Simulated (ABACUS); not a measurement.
# HgS (Fm-3m) in ABACUS: reference runs

Reference runs on HgS: the cell as given.

Everything below comes from runs of ABACUS 3.10.1. Logs are shortened: lines on timing, memory, paths and dates and some standing lists are left out, and cuts for length are marked.

## (1) Starting point

It takes space group Fm-3m (No. 225, cubic). Conventional cell: a = 5.582 Å, b = 5.582 Å, c = 5.582 Å, α = 90.00°, β = 90.00°, γ = 90.00°. Hg (site symmetry m-3m) is surrounded by 6 S at 2.79 Å. S (site symmetry m-3m) is surrounded by 6 Hg at 2.79 Å.

Measurements of this composition are mostly on another form, of space group No. 152.

## (2) Single point, PBEsol

INPUT

```
INPUT_PARAMETERS
suffix              HgS
calculation         scf
basis_type          pw
pseudo_dir          ./
symmetry            1
dft_functional      pbesol
ecutwfc             66
pseudo_rcut         7
nspin               1
nbands              17
ks_solver           dav
smearing_method     fd
smearing_sigma      0.00367493
scf_thr             1e-08
scf_nmax            100
mixing_type         broyden
mixing_beta         0.7
cal_force           1
cal_stress          1
out_chg             1
out_pot             2
out_elf             1
```

STRU

```
ATOMIC_SPECIES
Hg 200.5920 Hg.upf
S 32.0600 S.upf

LATTICE_CONSTANT
1.8897261246

LATTICE_VECTORS
0.0000000000 2.7907650000 2.7907650000
2.7907650000 0.0000000000 2.7907650000
2.7907650000 2.7907650000 0.0000000000

ATOMIC_POSITIONS
Direct

Hg
0.0
1
0.0000000000 0.0000000000 0.0000000000 1 1 1

S
0.0
1
0.5000000000 0.5000000000 0.5000000000 1 1 1
```

KPT

```
K_POINTS
0
Gamma
8 8 8 0 0 0
```

Potentials or basis: PseudoDojo NC SR 0.4.1 PBEsol standard, plane waves.

On the command line:

```
> OMP_NUM_THREADS=1 mpirun -np 4 abacus > log
```

running log:

```text
ABACUS v3.10.1

               Atomic-orbital Based Ab-initio Computation at UStc

 ------------------------------------------------------------------------------------

 READING GENERAL INFORMATION
                           global_out_dir = OUT.HgS/
                           global_in_card = INPUT
                               pseudo_dir = ./
                              orbital_dir =
                                    DSIZE = 4
                                    GSIZE = 1

 READING UNITCELL INFORMATION
                                    ntype = 2
                  lattice constant (Bohr) = 1.88973
              lattice constant (Angstrom) = 1

 READING ATOM TYPE 1
                               atom label = Hg
                      L=0, number of zeta = 1
                      L=1, number of zeta = 1
                      L=2, number of zeta = 1
             number of atom for this type = 1

 READING ATOM TYPE 2
                               atom label = S
                      L=0, number of zeta = 1
                      L=1, number of zeta = 1
                      L=2, number of zeta = 1
             number of atom for this type = 1

                        TOTAL ATOM NUMBER = 2
DIRECT COORDINATES
    atom                   x                   y                   z     mag                  vx                  vy                  vz
taud_Hg1            0.0000000000        0.0000000000        0.0000000000  0.0000        0.0000000000        0.0000000000        0.0000000000
taud_S1            0.5000000000        0.5000000000        0.5000000000  0.0000        0.0000000000        0.0000000000        0.0000000000

                          Volume (Bohr^3) = 293.357
                             Volume (A^3) = 43.471

 Lattice vectors: (Cartesian coordinate: in unit of a_0)
                   +0            +2.79076            +2.79076
             +2.79076                  +0            +2.79076
             +2.79076            +2.79076                  +0
 Reciprocal vectors: (Cartesian coordinate: in unit of 2 pi/a_0)
            -0.179162           +0.179162           +0.179162
            +0.179162           -0.179162           +0.179162
            +0.179162           +0.179162           -0.179162
 The esolver type has been set to : ksdft_pw

                PAO radial cut off (Bohr) = 7

 Read in pseudopotential file is Hg.upf
                     pseudopotential type = NC
          exchange-correlation functional = PBESOL
                 nonlocal core correction = 1
                        valence electrons = 20
                                     lmax = 3
                           number of zeta = 4
                     number of projectors = 7
                           L of projector = 0
                           L of projector = 0
                           L of projector = 1
                           L of projector = 1
                           L of projector = 2
                           L of projector = 2
                           L of projector = 3
                PAO radial cut off (Bohr) = 7

 Read in pseudopotential file is S.upf
                     pseudopotential type = NC
          exchange-correlation functional = PBESOL
                 nonlocal core correction = 1
                        valence electrons = 6
                                     lmax = 2
                           number of zeta = 2
                     number of projectors = 6
                           L of projector = 0
                           L of projector = 0
                           L of projector = 1
                           L of projector = 1
                           L of projector = 2
                           L of projector = 2
     initial pseudo atomic orbital number = 14

 SETUP THE ELECTRONS NUMBER
            electron number of element Hg = 20
      total electron number of element Hg = 20
             electron number of element S = 6
       total electron number of element S = 6
            AUTOSET number of electrons:  = 26
                           occupied bands = 13
                                   NBANDS = 17
                                   NLOCAL = 18

%%%%%%%%%%%%%%%%%%%%%%%%%%%%%%%%%%%%%%%%%%%%%%%%%%%%%%%%%%%%%%%%%%%%%%%%%%%%%%%%%%%%%%%%%%%%%%%%%%%%%%%%%%
 Warning: the number of valence electrons in pseudopotential > 12 for Hg: [Xe] 4f14 5d10 6s2
 Pseudopotentials with additional electrons can yield (more) accurate outcomes, but may be less efficient.
 If you're confident that your chosen pseudopotential is appropriate, you can safely ignore this warning.
%%%%%%%%%%%%%%%%%%%%%%%%%%%%%%%%%%%%%%%%%%%%%%%%%%%%%%%%%%%%%%%%%%%%%%%%%%%%%%%%%%%%%%%%%%%%%%%%%%%%%%%%%%

 SETUP THE PLANE WAVE BASIS
 energy cutoff for charge/potential (unit:Ry) = 264
            fft grid for charge/potential = [ 40, 40, 40 ]
                        fft grid division = [ 1, 1, 1 ]
        big fft grid for charge/potential = [ 40, 40, 40 ]
                                     nbxx = 16000
                                     nrxx = 16000

 SETUP PLANE WAVES FOR CHARGE/POTENTIAL
                    number of plane waves = 21187
                         number of sticks = 1015

 PARALLEL PW FOR CHARGE/POTENTIAL
     PROC   COLUMNS(POT)             PW
        1            254           5296
        2            254           5298
        3            253           5296
        4            254           5297
 --------------- sum -------------------
        4           1015          21187
                            number of |g| = 247
                                  max |g| = 23.7534
                                  min |g| = 0.0962974

----------- Double Check Mixing Parameters Begin ------------
mixing_type: broyden
mixing_beta: 0.7
mixing_gg0: 1
mixing_gg0_min: 0.1
mixing_ndim: 8
----------- Double Check Mixing Parameters End ------------

 LATTICE VECTORS: (CARTESIAN COORDINATE: IN UNIT OF A0)
                   +0            +2.79076            +2.79076
             +2.79076                  +0            +2.79076
             +2.79076            +2.79076                  +0
                       right hand lattice = 1
                                   NORM_A = 3.94674
                                   NORM_B = 3.94674
                                   NORM_C = 3.94674
                           ALPHA (DEGREE) = 60
                           BETA  (DEGREE) = 60
                           GAMMA (DEGREE) = 60

 The lattice vectors have been changed (STRU_SIMPLE.cif)

(for optimal symmetric configuration:)
                             BRAVAIS TYPE = 3
                     BRAVAIS LATTICE NAME = 03. Cubic F (face-centered)
                                    ibrav = 3
                                    IBRAV = 3
                                  BRAVAIS = FACE CENTERED CUBIC
                       LATTICE CONSTANT A = 5.58153
Original cell was already a primitive cell.
                        ROTATION MATRICES = 48
              PURE POINT GROUP OPERATIONS = 48
                   SPACE GROUP OPERATIONS = 48
                              POINT GROUP = O_h
               POINT GROUP IN SPACE GROUP = O_h

 SETUP K-POINTS
                                    nspin = 1
                   Input type of k points = Monkhorst-Pack(Gamma)
                                   nkstot = 512
                       right hand lattice = 1
(for reciprocal lattice: )
                             BRAVAIS TYPE = 2
                     BRAVAIS LATTICE NAME = 02. Cubic I (body-centered)
                                    ibrav = 2
                       right hand lattice = 1
(for k-lattice: )
                             BRAVAIS TYPE = 2
                     BRAVAIS LATTICE NAME = 02. Cubic I (body-centered)
                                    ibrav = 2
                       right hand lattice = 1
                        ROTATION MATRICES = 48
                               nkstot_ibz = 29
K-POINTS REDUCTION ACCORDING TO SYMMETRY
     IBZ    DIRECT_X    DIRECT_Y    DIRECT_Z  WEIGHT  ibz2bz
       1  0.00000000  0.00000000  0.00000000  0.0020       0
       2  0.12500000  0.12500000  0.12500000  0.0156       1
       3  0.25000000  0.25000000  0.25000000  0.0156       2
       4  0.37500000  0.37500000  0.37500000  0.0156       3
       5  0.50000000  0.50000000  0.50000000  0.0078       4
       6  0.12500000  0.12500000  0.00000000  0.0117       9
[... 21 lines left out ...]
      28 -0.12500000  0.50000000  0.37500000  0.0234     101
      29  0.50000000  0.25000000 -0.25000000  0.0117     166

                               nkstot now = 29
[... K-POINTS DIRECT COORDINATES: 29 rows ...]

           k-point number in this process = 29
       minimum distributed K point number = 29
[... stars of the k points ...]

[... K-POINTS CARTESIAN COORDINATES: 29 rows ...]

[... K-POINTS DIRECT COORDINATES: 29 rows ...]

 SETUP PLANE WAVES FOR WAVE FUNCTIONS
     energy cutoff for wavefunc (unit:Ry) = 66
              fft grid for wave functions = [ 40, 40, 40 ]
                    number of plane waves = 3527
                         number of sticks = 313

 PARALLEL PW FOR WAVE FUNCTIONS
     PROC   COLUMNS(POT)             PW
        1             79            882
        2             79            882
        3             78            881
        4             77            882
 --------------- sum -------------------
        4            313           3527

 SETUP NONLOCAL PSEUDOPOTENTIALS IN PLANE WAVE BASIS
 Hg non-local projectors:
 projector 1 L=0
 projector 2 L=0
 projector 3 L=1
 projector 4 L=1
 projector 5 L=2
 projector 6 L=2
 projector 7 L=3
 S non-local projectors:
 projector 1 L=0
 projector 2 L=0
 projector 3 L=1
 projector 4 L=1
 projector 5 L=2
 projector 6 L=2
      TOTAL NUMBER OF NONLOCAL PROJECTORS = 43

 Init Non-Local PseudoPotential table :
 Init Non-Local-Pseudopotential done.

                                     npwx = 675

 Make real space PAO into reciprocal space.
       max mesh points in Pseudopotential = 701
     dq(describe PAO in reciprocal space) = 0.01
                                    max q = 979

 number of pseudo atomic orbitals for Hg is 4
WARNING: norm of atomic wavefunction # 3 of atomic type Hg is 0.999987, renormalized
WARNING: norm of atomic wavefunction # 4 of atomic type Hg is 0.998956, renormalized

 number of pseudo atomic orbitals for S is 2
WARNING: norm of atomic wavefunction # 1 of atomic type S is 0.999996, renormalized
WARNING: norm of atomic wavefunction # 2 of atomic type S is 0.999702, renormalized

 -------------------------------------------
 SELF-CONSISTENT
 -------------------------------------------
                                 init_chg = atomic

 PW ALGORITHM --------------- ION=   1  ELEC=   1--------------------------------
 Notice: Threshold on eigenvalues was too large.
 hsover_error=0.26 > DRHO=0.101712
 Origin diag ethr = 0.01
 New diag ethr = 0.000391199

 Density error is 0.102117930881
                          Error Threshold = 0.000391198959444
----------------------------------------------------------
     Energy           Rydberg                 eV
----------------------------------------------------------
 E_KohnSham     -355.1066281198      -4831.4735399960
 E_Harris       -358.7368955982      -4880.8658629660
 E_Fermi        0.7245613509         9.8581629224
----------------------------------------------------------
[... 63 lines left out ...]
 Density error is 3.00252119868e-10
                          Error Threshold = 1.21994181192e-10
----------------------------------------------------------
     Energy           Rydberg                 eV
----------------------------------------------------------
 E_KohnSham     -355.1451790201      -4831.9980519037
 E_KS(sigma->0) -355.1448521431      -4831.9936045135
 E_Harris       -355.1453272329      -4832.0000684426
 E_band         -32.4773568856       -441.8771096232
 E_one_elec     -173.4105777363      -2359.3719506861
 E_Hartree      93.6788210709        1274.5657484869
 E_xc           -61.0944711244       -831.2329235881
 E_Ewald        -214.3182974762      -2915.9500313360
 E_entropy(-TS) -0.0006537541        -0.0088947805
 E_descf        0.0000000000         0.0000000000
 E_exx          0.0000000000         0.0000000000
 E_Fermi        0.7459323697         10.1489305505
----------------------------------------------------------

 charge density convergence is achieved
 final etot is -4831.9980519 eV
 EFERMI = 10.148930551 eV
The vacuum level is 2.8152928157 eV

 STATE ENERGY(eV) AND OCCUPATIONS    NSPIN == 1
 1/29 kpoint (Cartesian) = 0.0000 0.0000 0.0000 (671 pws)
       1       -104.218     0.00390625
       2       -52.4921     0.00390625
       3       -52.4921     0.00390625
       4       -52.4921     0.00390625
       5       -3.01922     0.00390625
       6        3.98813     0.00390625
[... 9 lines left out ...]
      16        19.5939    3.57588e-85
      17        19.5939    3.57588e-85
[... 78 lines left out ...]
       1       -104.218      0.0234375
       2       -52.4923      0.0234375
       3       -52.4922      0.0234375
       4       -52.4922      0.0234375
       5       -2.84748      0.0234375
       6        3.76786      0.0234375
[... 9 lines left out ...]
      16        18.4628    1.43288e-74
      17        18.9101    1.86866e-78

[... levels at 23 further k points ...]

------------------------------------------------------------------------------------------
 TOTAL-FORCE (eV/Angstrom)
------------------------------------------------------------------------------------------
                       Hg1         0.0000000000         0.0000000000         0.0000000000
                        S1         0.0000000000         0.0000000000         0.0000000000
------------------------------------------------------------------------------------------

----------------------------------------------------------------
 TOTAL-STRESS (KBAR)
----------------------------------------------------------------
       -50.2176891221        -0.0000000000        -0.0000000000
        -0.0000000000       -50.2176891221         0.0000000000
        -0.0000000000         0.0000000000       -50.2176891221
----------------------------------------------------------------
 TOTAL-PRESSURE: -50.217689 KBAR

 --------------------------------------------
 !FINAL_ETOT_IS -4831.9980519037162594 eV
 --------------------------------------------
```

Wall time 11 s (4 MPI ranks of Intel Xeon Platinum 8259CL at 2.50GHz (Skylake/Cascade Lake), shared host); peak memory 0.24 GiB.

What came out:

```yaml
Free_energy: -4831.9981 eV
Pressure: -5.0 GPa
Band_gap_on_the_k_mesh: none (metal or under the smearing width)
```
